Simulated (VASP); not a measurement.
Input of a VASP 6.6.1 run:

File INCAR:

```
PREC     = Accurate       # precision mode
ENCUT    = 520            # plane-wave cutoff, eV
EDIFF    = 1E-6           # SCF threshold, eV
ISMEAR   = 0              # smearing method
SIGMA    = 0.05           # smearing width, eV
LREAL    = F              # projectors in reciprocal space
LASPH    = T              # aspherical terms in the spheres
NELM     = 150            # most SCF steps
ALGO     = Normal         # electronic algorithm
ISIF     = 2              # what is computed and relaxed
LWAVE    = F              # write WAVECAR
LCHARG   = F              # write CHGCAR
ISPIN    = 2              # spin polarisation
MAGMOM   = 0 2 0 0        # initial moments
LORBIT   = 11             # projections on sites
LMAXMIX  = 4              # l up to which the mixer works
LDAU     = T              # DFT+U
LDAUTYPE = 2            
LDAUL    = -1 2 -1        # shell
LDAUU    = 0 8 0          # U, eV
LDAUJ    = 0 0 0        
LDAUPRINT= 1            
GGA      = PS             # functional
NBANDS   = 26             # bands
```

The input KPOINTS:

```
regular mesh
0
Gamma
  6 6 3
```

Contents of POSCAR:

```
LiVS2
1.0
    3.3803017200      0.0000000000      0.0000000000
   -1.6901508600      2.9274271600      0.0000000000
    0.0000000000      0.0000000000      6.1380997100
Li V S
1 1 2
Direct
    0.0000000000      0.0000000000      0.5000000000
    0.0000000000      0.0000000000      0.0000000000
    0.3333333333      0.6666666667      0.2350000000
    0.6666666667      0.3333333333      0.7650000000
```

Potentials or basis: VASP PAW PBE potentials, release 64 (Li_sv, V_sv, S).

Launch:

```bash
$ cat potpaw_PBE.64/Li_sv/POTCAR potpaw_PBE.64/V_sv/POTCAR potpaw_PBE.64/S/POTCAR > POTCAR
$ mpirun -np 1 vasp_std > vasp.out
```

Problem. Estimate the net moment.

Solution. 2.00 μB per cell.

Problem. Estimate the site moments.

Solution. Li -0.00; V +2.02; S -0.05 μB.

Problem. Predict the largest force.

Solution. 0.609 eV/Å.

Forces on the atoms (eV/Å):
```
Li   0.000  0.000  0.000
V    0.000  0.000  0.000
S    0.000  0.000  0.609
S    0.000  0.000 -0.609
```

Caveat: the PAW data sets were made with another functional, which shifts forces and pressure a little. The state reached can hang on the start; a lower one may exist.

The PBEsol+U single point behind this (4 atoms in its input) took 59 s on one MPI rank of AMD EPYC 9R14 (Zen 4). The host was shared with other jobs, which can slow a run.
